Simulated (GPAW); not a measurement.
Runs of GPAW 26.7.0 on MgS (Niningerite). Symmetry: Fm-3m, No. 225, cubic system. Conventional cell: a = 5.203 Å, b = 5.203 Å, c = 5.203 Å, α = 90.00°, β = 90.00°, γ = 90.00°. Around S (site symmetry m-3m) lie 6 Mg at 2.60 Å. Around Mg (site symmetry m-3m) lie 6 S at 2.60 Å. 

```tsv
task	level	potentials or basis	cell	k mesh	cutoff (eV)	smearing	response ecut	maxiter	response k mesh	response bands	kernels	mesh quality	gap on the mesh (eV)	pressure (GPa)	relaxed volume (Å³/atom)
dielectric tensor	PBEsol	PAW data sets generated in the run's folder for this functional, pw	as given	7 × 7 × 7	600	fermi-dirac 0.001 eV	80 eV	150	22 × 22 × 22	28	["RPA", "LR0.3", "Bootstrap"]	not flagged	2.93	-	-
single point	PBEsol	PAW data sets generated in the run's folder for this functional, pw	as given	7 × 7 × 7	600	fermi-dirac 0.05 eV	-	120	-	-	-	not flagged	2.93	-0.9	-
relaxation of cell and atoms	PBEsol+D4	PAW data sets generated in the run's folder for this functional, pw	relaxed	9 × 9 × 9	800	fermi-dirac 0.05 eV	-	150	-	-	-	not flagged	2.91	0.1	17.07
dielectric tensor	LDA	the program's PAW data sets (release 1.2.1) made for this functional, pw	as given	7 × 7 × 7	600	fermi-dirac 0.001 eV	80 eV	150	22 × 22 × 22	28	["RPA", "LR0.1", "ALDA"]	not flagged	2.78	-	-
relaxation of cell and atoms	PBEsol	PAW data sets generated in the run's folder for this functional, pw	relaxed	9 × 9 × 9	800	fermi-dirac 0.05 eV	-	150	-	-	-	not flagged	2.87	0.0	17.40
relaxation of cell and atoms	PBEsol+D3(BJ)+ATM	PAW data sets generated in the run's folder for this functional, pw	relaxed	9 × 9 × 9	800	fermi-dirac 0.05 eV	-	150	-	-	-	not flagged	2.93	0.1	16.84
relaxation of cell and atoms	PBEsol+D3	PAW data sets generated in the run's folder for this functional, pw	relaxed	9 × 9 × 9	800	fermi-dirac 0.05 eV	-	150	-	-	-	not flagged	(a)	0.0	17.13
relaxation of cell and atoms	PBEsol+D3(BJ)	PAW data sets generated in the run's folder for this functional, pw	relaxed	9 × 9 × 9	800	fermi-dirac 0.05 eV	-	150	-	-	-	not flagged	(b)	0.2	16.74
single point	LDA	the program's PAW data sets (release 1.2.1) made for this functional, pw	as given	7 × 7 × 7	600	fermi-dirac 0.05 eV	-	120	-	-	-	not flagged	2.78	-3.3	-
single point	r2SCAN	GPAW PAW data sets (gpaw-data 1.2.1), newer versions, pw	as given	7 × 7 × 7	650	fermi-dirac 0.05 eV	-	120	-	-	-	not flagged	3.70	0.1	-
```

Alike in all rows: no spin polarisation.

**Question.** Estimate the missing entries.

**Answer.** (a) 2.90; (b) 2.95.

Caveats: an odd mesh through Γ misses points on the zone boundary, where band edges often lie (some runs); the real-space grid changes only in steps as the cell moves (some runs); the cutoff is short for stress and forces, so pressures can be off by a GPa or more (some runs); the long-wavelength limit can be off by a per cent or two (some runs); the PAW data sets were made with another functional, which shifts forces and pressure a little (some runs).

Runs at the PBE level aren't shown here.

Run times: 10 timed runs behind this (inputs of 2 atoms) took 8.8 s to 6.7 min of wall time each (median 53 s), on one thread of Arm Neoverse N1 or Arm Neoverse V1. Of these: LDA single point, 8.8 s; PBEsol single point, 11 s; PBEsol cell relaxation, 49 s; PBEsol+D3(BJ) cell relaxation, 53 s; r2SCAN single point, 89 s; PBEsol+D4 cell relaxation, 1.7 min. This isn't a like-for-like benchmark. The hosts were shared with other jobs.
